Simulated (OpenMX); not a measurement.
# TePd (P1) in OpenMX: convergence with ElectronicTemperature

Aim: find how far ElectronicTemperature must go before the results for TePd settle, at PBE. This setting moves, with any that are tied to it; all else stays.

All numbers are computed with OpenMX 3.8.5; they aren't measurements. Logs are shortened: lines on timing, memory, paths and dates and some standing lists are left out, and cuts for length are marked.

## Step 1: The cell of the first run

The typed cell holds 4 atoms: a = 4.152 Å, b = 4.152 Å, c = 5.672 Å, α = 90.00°, β = 90.00°, γ = 120.00°.

The cell isn't the ideal one: atoms moved at random, drawn with an rms of 0.15 Å.

## Step 2: With ElectronicTemperature 3000 K

Contents of TePd.dat:

```
System.CurrrentDirectory             ./
System.Name                          TePd
DATA.PATH                            ./DFT_DATA13
level.of.stdout                      1
level.of.fileout                     0
Species.Number                       2
<Definition.of.Atomic.Species
  Te  Te7.0-s3p2d2           Te_PBE13
  Pd  Pd7.0-s3p2d1           Pd_PBE13
Definition.of.Atomic.Species>

Atoms.Number                         4
Atoms.SpeciesAndCoordinates.Unit     FRAC
<Atoms.SpeciesAndCoordinates
    1  Te    0.7434890000    0.3657090000    0.7450860000   8.000  8.000
    2  Te    0.3688850000    0.7063580000    0.2091610000   8.000  8.000
    3  Pd    0.0000930000   -0.0519190000    0.4897200000   8.000  8.000
    4  Pd   -0.0584090000   -0.0026300000   -0.0182580000   8.000  8.000
Atoms.SpeciesAndCoordinates>

Atoms.UnitVectors.Unit               Ang
<Atoms.UnitVectors
     4.1521000000    0.0000000000    0.0000000000
    -2.0760500000    3.5958240791    0.0000000000
     0.0000000000    0.0000000000    5.6719000000
Atoms.UnitVectors>

scf.XcType                           GGA-PBE
scf.SpinPolarization                 off
scf.ElectronicTemperature            3000.0
scf.energycutoff                     500.0
scf.maxIter                          100
scf.EigenvalueSolver                 band
scf.Kgrid                            5 5 5
scf.Mixing.Type                      rmm-diisk
scf.Init.Mixing.Weight               0.05
scf.Min.Mixing.Weight                0.001
scf.Max.Mixing.Weight                0.3
scf.Mixing.History                   25
scf.Mixing.StartPulay                8
scf.criterion                        1.0e-8
scf.stress.tensor                    on
MD.Type                              nomd
```

Potentials or basis: OpenMX 2013 PBE set, Te7.0-s3p2d2, Pd7.0-s3p2d1, grid cutoff 500 Ry.

Started as:

```sh
$ openmx TePd.dat -nt 1 > TePd.std
```

Run time: 4.5 min. Hardware: 1 thread of Intel Xeon Platinum 8488C (Sapphire Rapids), shared host; peak memory 1.2 GiB.

Results:

```
Free energy            : -10750.5267 eV
Pressure               : 16.8 GPa
Largest force          : 3.864 eV/Å
Band gap on the k mesh : none (metal or under the smearing width)
Mulliken charges       : Te +0.09, +0.07; Pd -0.05, -0.11 e
```

## Step 3: With ElectronicTemperature 2000 K

Changes to TePd.dat since step 2:

```diff
@@ -29,3 +29,3 @@
 scf.SpinPolarization                 off
-scf.ElectronicTemperature            3000.0
+scf.ElectronicTemperature            2000.0
 scf.energycutoff                     500.0
```

Potentials or basis: OpenMX 2013 PBE set, Te7.0-s3p2d2, Pd7.0-s3p2d1, grid cutoff 500 Ry.

Started as:

```sh
$ openmx TePd.dat -nt 1 > TePd.std
```

It took 4.6 min on 1 thread of Intel Xeon Platinum 8488C (Sapphire Rapids), shared host; peak memory 1.2 GiB.

What came out:

```
Free energy            : -10750.3970 eV
Pressure               : 16.5 GPa
Largest force          : 3.857 eV/Å
Band gap on the k mesh : none (metal or under the smearing width)
Mulliken charges       : Te +0.09, +0.07; Pd -0.05, -0.11 e
```

## Step 4: With ElectronicTemperature 1200 K

Changes to TePd.dat since step 3:

```diff
@@ -29,3 +29,3 @@
 scf.SpinPolarization                 off
-scf.ElectronicTemperature            2000.0
+scf.ElectronicTemperature            1200.0
 scf.energycutoff                     500.0
```

Started as:

```sh
$ openmx TePd.dat -nt 1 > TePd.std
```

Wall time 4.2 min (1 thread of Intel Xeon Platinum 8488C (Sapphire Rapids), shared host); peak memory 1.2 GiB.

What came out:

```
Free energy            : -10750.3310 eV
Pressure               : 16.4 GPa
Largest force          : 3.852 eV/Å
Band gap on the k mesh : none (metal or under the smearing width)
Mulliken charges       : Te +0.09, +0.07; Pd -0.05, -0.11 e
```

## Step 5: With ElectronicTemperature 800 K

Changes to TePd.dat since step 4:

```diff
@@ -29,3 +29,3 @@
 scf.SpinPolarization                 off
-scf.ElectronicTemperature            1200.0
+scf.ElectronicTemperature            800.0
 scf.energycutoff                     500.0
```

Started as:

```sh
$ openmx TePd.dat -nt 1 > TePd.std
```

Wall time 3.9 min (1 thread of Intel Xeon Platinum 8488C (Sapphire Rapids), shared host); peak memory 1.2 GiB.

What came out:

* Free energy: -10750.3097 eV
* Pressure: 16.4 GPa
* Largest force: 3.848 eV/Å
* Band gap on the k mesh: none (metal or under the smearing width)
* Mulliken charges: Te +0.09, +0.07; Pd -0.05, -0.11 e

## Step 6: With ElectronicTemperature 500 K

Changes to TePd.dat since step 5:

```diff
@@ -29,3 +29,3 @@
 scf.SpinPolarization                 off
-scf.ElectronicTemperature            800.0
+scf.ElectronicTemperature            500.0
 scf.energycutoff                     500.0
```

Potentials or basis: OpenMX 2013 PBE set, Te7.0-s3p2d2, Pd7.0-s3p2d1, grid cutoff 500 Ry.

Started as:

```sh
$ openmx TePd.dat -nt 1 > TePd.std
```

Wall time 4.5 min (1 thread of Intel Xeon Platinum 8488C (Sapphire Rapids), shared host); peak memory 1.2 GiB.

What came out:

| Property | Result |
| --- | --- |
| Free energy | -10750.2994 eV |
| Pressure | 16.4 GPa |
| Largest force | 3.843 eV/Å |
| Band gap on the k mesh | none (metal or under the smearing width) |
| Mulliken charges | Te +0.09, +0.07; Pd -0.05, -0.11 e |

## Step 7: With ElectronicTemperature 300 K

Changes to TePd.dat since step 6:

```diff
@@ -29,3 +29,3 @@
 scf.SpinPolarization                 off
-scf.ElectronicTemperature            500.0
+scf.ElectronicTemperature            300.0
 scf.energycutoff                     500.0
```

Started as:

```sh
$ openmx TePd.dat -nt 1 > TePd.std
```

It took 4.5 min on 1 thread of Intel Xeon Platinum 8488C (Sapphire Rapids), shared host; peak memory 1.2 GiB.

Results:

* Free energy: -10750.2956 eV
* Pressure: 16.4 GPa
* Largest force: 3.841 eV/Å
* Band gap on the k mesh: none (metal or under the smearing width)
* Mulliken charges: Te +0.09, +0.07; Pd -0.05, -0.11 e

## Step 8: With ElectronicTemperature 150 K

Changes to TePd.dat since step 7:

```diff
@@ -29,3 +29,3 @@
 scf.SpinPolarization                 off
-scf.ElectronicTemperature            300.0
+scf.ElectronicTemperature            150.0
 scf.energycutoff                     500.0
```

Started as:

```sh
$ openmx TePd.dat -nt 1 > TePd.std
```

It took 4.4 min on 1 thread of Intel Xeon Platinum 8488C (Sapphire Rapids), shared host; peak memory 1.2 GiB.

What came out:

| Property | Result |
| --- | --- |
| Free energy | -10750.2942 eV |
| Pressure | 16.4 GPa |
| Largest force | 3.843 eV/Å |
| Band gap on the k mesh | none (metal or under the smearing width) |
| Mulliken charges | Te +0.09, +0.07; Pd -0.05, -0.11 e |

## Step 9: With ElectronicTemperature 75 K

Changes to TePd.dat since step 8:

```diff
@@ -29,3 +29,3 @@
 scf.SpinPolarization                 off
-scf.ElectronicTemperature            150.0
+scf.ElectronicTemperature            75.0
 scf.energycutoff                     500.0
```

Potentials or basis: OpenMX 2013 PBE set, Te7.0-s3p2d2, Pd7.0-s3p2d1, grid cutoff 500 Ry.

Started as:

```sh
$ openmx TePd.dat -nt 1 > TePd.std
```

TePd.out:

```text
Required cutoff energy (Ryd) for 3D-grids = 500.0000
      Used cutoff energy (Ryd) for 3D-grids = 492.4790, 492.4790, 483.2451
  Num. of grids of a-, b-, and c-axes = 48, 48, 75

  Num.Grid1.    48
  Num.Grid2.    48
  Num.Grid3.    75

  Cell_Volume =    571.467206433248 (Bohr^3)
  GridVol     =      0.003307101889 (Bohr^3)
  Cell vectors (bohr) of the grid cell (gtv)
    gtv_a =  0.163465234941,  0.000000000000,  0.000000000000
    gtv_b = -0.081732617471,  0.141565046097,  0.000000000000
    gtv_c =  0.000000000000,  0.000000000000,  0.142911157795
    |gtv_a| =  0.163465234941
    |gtv_b| =  0.163465234943
    |gtv_c| =  0.142911157795

***********************************************************

***********************************************************
                  SCF history at MD= 1
***********************************************************

   SCF=   1  NormRD=  1.000000000000  Uele= -64.196780934453
   SCF=   2  NormRD=  1.156545110259  Uele= -64.331813911524
   SCF=   3  NormRD=  1.116702819545  Uele= -64.376160206074
   SCF=   4  NormRD=  0.638983574175  Uele= -64.974572882841
   SCF=   5  NormRD=  0.417672098045  Uele= -65.246462538798
   SCF=   6  NormRD=  0.282008011158  Uele= -65.407907698450
   SCF=   7  NormRD=  0.190218630902  Uele= -65.508750472429
   SCF=   8  NormRD=  0.129968712135  Uele= -65.570786688117
   SCF=   9  NormRD=  0.072585411452  Uele= -65.677096116429
   SCF=  10  NormRD=  0.009208808888  Uele= -65.673605714491
   SCF=  11  NormRD=  0.002441329070  Uele= -65.668779485781
   SCF=  12  NormRD=  0.001049828284  Uele= -65.670174607477
   SCF=  13  NormRD=  0.000174574669  Uele= -65.669650109969
   SCF=  14  NormRD=  0.000080794171  Uele= -65.669690580034
   SCF=  15  NormRD=  0.000025895349  Uele= -65.669678569419
   SCF=  16  NormRD=  0.000011209626  Uele= -65.669681943201
   SCF=  17  NormRD=  0.000000522720  Uele= -65.669682774220
   SCF=  18  NormRD=  0.000000109580  Uele= -65.669682776142

***********************************************************
        Total energy (Hartree) at MD = 1
***********************************************************

  Uele.        -65.669682776142

  Ukin.        211.363643691104
  UH0.       -4681.058588322672
  UH1.           0.014476614244
  Una.        -168.645345798197
  Unl.         -48.173188777140
  Uxc0.        -31.655541607731
  Uxc1.        -31.655541607731
  Ucore.      4354.744087924936
  Uhub.          0.000000000000
  Ucs.           0.000000000000
  Uzs.           0.000000000000
  Uzo.           0.000000000000
  Uef.           0.000000000000
  UvdW           0.000000000000
  Utot.       -395.065997883187

  Note:
[... 19 lines left out ...]
  (see also PRB 72, 045121(2005) for the energy contributions)

  Chemical potential (Hartree)      -0.158691452339

***********************************************************
           Eigenvalues (Hartree) of SCF KS-eq.
***********************************************************

   Chemical Potential (Hatree) =  -0.15869145233909
   Number of States            =  64.00000000000006
   Eigenvalues
              Up-spin           Down-spin

   kloop=0
   k1=  -0.40000 k2=  -0.40000 k3=  -0.40000

    1   -2.04021128492503  -2.04021128492503
    2   -2.03734414658212  -2.03734414658212
    3   -2.03214389747399  -2.03214389747399
    4   -2.01837420747827  -2.01837420747827
    5   -2.01549487878151  -2.01549487878151
    6   -2.01109716553001  -2.01109716553001
[... 31 lines left out ...]
   38    0.09604091642202   0.09604091642202
[... 43 lines left out ...]
   38    0.13833456820450   0.13833456820450
   39    0.15005579359872   0.15005579359872
   [... 27 higher levels ...]

   [... 60 further k-points ...]

   kloop=62
   k1=   0.00000 k2=  -0.00000 k3=   0.00000

    1   -2.04016487454535  -2.04016487454535
    2   -2.03739431811917  -2.03739431811917
    3   -2.03212754562305  -2.03212754562305
    4   -2.01793298963395  -2.01793298963395
    5   -2.01549391053391  -2.01549391053391
    6   -2.01107496190755  -2.01107496190755
[... 31 lines left out ...]
   38    0.07398853029398   0.07398853029398
   39    0.15318109570348   0.15318109570348
   [... 27 higher levels ...]

***********************************************************
                   Mulliken populations
***********************************************************

  Total spin moment (muB)   0.000000000

                    Up spin      Down spin     Sum           Diff
      1   Te      7.955444613  7.955444613  15.910889227   0.000000000
      2   Te      7.964980352  7.964980352  15.929960704   0.000000000
      3   Pd      8.024557501  8.024557501  16.049115002   0.000000000
      4   Pd      8.055017533  8.055017533  16.110035067   0.000000000

 Sum of MulP: up   =    32.00000 down          =    32.00000
              total=    64.00000 ideal(neutral)=    64.00000

  Decomposed Mulliken populations

    1   Te          Up spin      Down spin     Sum           Diff
            multiple
  s           0    0.944544296  0.944544296   1.889088593   0.000000000
   sum over m      0.944544296  0.944544296   1.889088593   0.000000000
  s           1   -0.005920661 -0.005920661  -0.011841322   0.000000000
   sum over m     -0.005920661 -0.005920661  -0.011841322   0.000000000
  s           2   -0.003837848 -0.003837848  -0.007675696   0.000000000
   sum over m     -0.003837848 -0.003837848  -0.007675696   0.000000000
   sum over m+mul  0.934785787  0.934785787   1.869571575   0.000000000
  px          0    0.671129821  0.671129821   1.342259643   0.000000000
  py          0    0.610875917  0.610875917   1.221751833   0.000000000
  pz          0    0.614858357  0.614858357   1.229716714   0.000000000
   sum over m      1.896864095  1.896864095   3.793728190   0.000000000
  px          1   -0.006116802 -0.006116802  -0.012233603   0.000000000
  py          1   -0.004696310 -0.004696310  -0.009392620   0.000000000
  pz          1   -0.004126937 -0.004126937  -0.008253874   0.000000000
   sum over m     -0.014940049 -0.014940049  -0.029880097   0.000000000
   sum over m+mul  1.881924047  1.881924047   3.763848093   0.000000000
  d3z^2-r^2   0    0.999972948  0.999972948   1.999945896   0.000000000
  dx^2-y^2    0    0.999938215  0.999938215   1.999876431   0.000000000
  dxy         0    0.999827491  0.999827491   1.999654982   0.000000000
  dxz         0    0.999907647  0.999907647   1.999815293   0.000000000
  dyz         0    0.999835090  0.999835090   1.999670181   0.000000000
   sum over m      4.999481391  4.999481391   9.998962782   0.000000000
  d3z^2-r^2   1    0.026793580  0.026793580   0.053587160   0.000000000
  dx^2-y^2    1    0.025128008  0.025128008   0.050256015   0.000000000
  dxy         1    0.028271732  0.028271732   0.056543464   0.000000000
  dxz         1    0.030615525  0.030615525   0.061231050   0.000000000
  dyz         1    0.028444543  0.028444543   0.056889086   0.000000000
   sum over m      0.139253388  0.139253388   0.278506776   0.000000000
   sum over m+mul  5.138734779  5.138734779  10.277469559   0.000000000
[... 59 lines left out ...]
    4   Pd          Up spin      Down spin     Sum           Diff
            multiple
  s           0    0.204613719  0.204613719   0.409227438   0.000000000
   sum over m      0.204613719  0.204613719   0.409227438   0.000000000
  s           1   -0.012912685 -0.012912685  -0.025825371   0.000000000
   sum over m     -0.012912685 -0.012912685  -0.025825371   0.000000000
  s           2    0.005474759  0.005474759   0.010949518   0.000000000
   sum over m      0.005474759  0.005474759   0.010949518   0.000000000
   sum over m+mul  0.197175792  0.197175792   0.394351585   0.000000000
  px          0    0.997153464  0.997153464   1.994306928   0.000000000
  py          0    0.997078036  0.997078036   1.994156072   0.000000000
  pz          0    0.997216861  0.997216861   1.994433723   0.000000000
   sum over m      2.991448361  2.991448361   5.982896722   0.000000000
  px          1    0.081898399  0.081898399   0.163796798   0.000000000
  py          1    0.076374076  0.076374076   0.152748152   0.000000000
  pz          1    0.079614741  0.079614741   0.159229482   0.000000000
   sum over m      0.237887216  0.237887216   0.475774432   0.000000000
   sum over m+mul  3.229335577  3.229335577   6.458671154   0.000000000
  d3z^2-r^2   0    0.950266509  0.950266509   1.900533018   0.000000000
  dx^2-y^2    0    0.935214049  0.935214049   1.870428097   0.000000000
  dxy         0    0.917623645  0.917623645   1.835247290   0.000000000
  dxz         0    0.909755344  0.909755344   1.819510689   0.000000000
  dyz         0    0.915646617  0.915646617   1.831293234   0.000000000
   sum over m      4.628506164  4.628506164   9.257012328   0.000000000
   sum over m+mul  4.628506164  4.628506164   9.257012328   0.000000000

***********************************************************
       xyz-coordinates (Ang) and forces (Hartree/Bohr)
***********************************************************

<coordinates.forces
  4
    1    Te     2.32781   1.31503   4.22605  -0.040298695951 -0.011819919040 -0.026772562977
    2    Te     0.06521   2.53994   1.18634  -0.037503985510 -0.033478798741  0.036019414932
    3    Pd    -1.96788   3.40913   2.77764   0.004641738117  0.031330662914 -0.014915431473
    4    Pd     1.83899   3.58637   5.56834   0.073265787221  0.013994671086  0.005675861448
coordinates.forces>

***********************************************************
       Fractional coordinates of the final structure
***********************************************************

     1     Te     0.74348900000000   0.36570900000000   0.74508600000000
     2     Te     0.36888500000000   0.70635800000000   0.20916100000000
     3     Pd     0.00009300000000   0.94808100000000   0.48972000000000
     4     Pd     0.94159100000000   0.99737000000000   0.98174200000000
```

Run time: 4.7 min. Hardware: 1 thread of Intel Xeon Platinum 8488C (Sapphire Rapids), shared host; peak memory 1.2 GiB.

Results:

```
Free energy            : -10750.2938 eV
Pressure               : 16.4 GPa
Largest force          : 3.847 eV/Å
Band gap on the k mesh : none (metal or under the smearing width)
Mulliken charges       : Te +0.09, +0.07; Pd -0.05, -0.11 e
```

## Step 10: Summary

| ElectronicTemperature | energy less the tightest run, at zero smearing (meV/atom) | pressure (GPa) | largest force (eV/Å) | SCF cycles | CPU time (s) | peak memory (GiB) |
| --- | --- | --- | --- | --- | --- | --- |
| 3000 K | 0.82 | 16.83 | 3.864 | 20 | 270 | 1.2 |
| 2000 K | -0.18 | 16.55 | 3.857 | 18 | 280 | 1.2 |
| 1200 K | 0.10 | 16.43 | 3.852 | 18 | 250 | 1.2 |
| 800 K | 0.27 | 16.39 | 3.848 | 18 | 230 | 1.2 |
| 500 K | 0.13 | 16.37 | 3.843 | 18 | 260 | 1.2 |
| 300 K | -0.01 | 16.36 | 3.841 | 20 | 260 | 1.2 |
| 150 K | -0.02 | 16.36 | 3.843 | 20 | 260 | 1.2 |
| 75 K | 0.00 | 16.36 | 3.847 | 18 | 280 | 1.2 |

Against the tightest run, the energy stays within 1 meV/atom from 3000 K on; the pressure stays within 0.1 GPa from 1200 K on; the largest force stays within 0.005 eV/Å from 150 K on. The tightest run that finished is the yardstick and may itself not be fully converged.

Caveats: the basis of atomic orbitals isn't converged, which shifts pressures, moduli and gaps.
